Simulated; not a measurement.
Crystal: YbP.

```
Yb P
1.0
     0.00000    2.77575    2.77575
     2.77575    0.00000    2.77575
     2.77575    2.77575    0.00000
Yb P
1 1
Direct
  0.50000 0.50000 0.50000
  0.00000 0.00000 0.00000
```

Base run:

* Program: an electronic-structure code
* Functional: PBEsol
* Potentials or basis: all-electron LAPW, scalar-relativistic
* Cutoff: 241 eV (chosen from the basis error)
* Basis error allowed: 0.001 eV/atom
* k mesh: 8 × 8 × 8
* Occupations: fermi-dirac, width 0.05 eV
* Spin: collinear spin, ferromagnetic start
* Starting moments: [1.0, 0.0] μB
* Hubbard terms: Yb f U = 6 eV

Its results: band gap on the k mesh none (metal or under the smearing width); pressure 2.1 GPa; net moment 0.00 μB per cell.

Question: The run is repeated on the same cell with these changes: hubbard terms from Yb f U = 6 eV to Yb f U = 4 eV. What comes out?

Answer: Band gap on the k mesh none (metal or under the smearing width); pressure 0.9 GPa; net moment 0.00 μB per cell.

Caveats: the magnetic state may not be the lowest; an open f shell can end in a state above the lowest; U is the effective U less J, on atomic orbitals that reach past the spheres; spin-orbit coupling is left out, which moves the levels of the heavy elements; the program listed the state as in doubt (some runs).

Time and hardware: of two timed runs behind this (inputs of 2 atoms), the shorter took 81 s of wall time and the longer 2.3 min, on 2 threads of Intel Xeon Platinum 8488C (Sapphire Rapids). Launch command: `dft run input.yaml --threads 2 --pin off --max-ram 6144MiB --backend cpu --events-out ev --progress --plain --runs-dir out`. The hosts were shared with other jobs. The program was a development build.
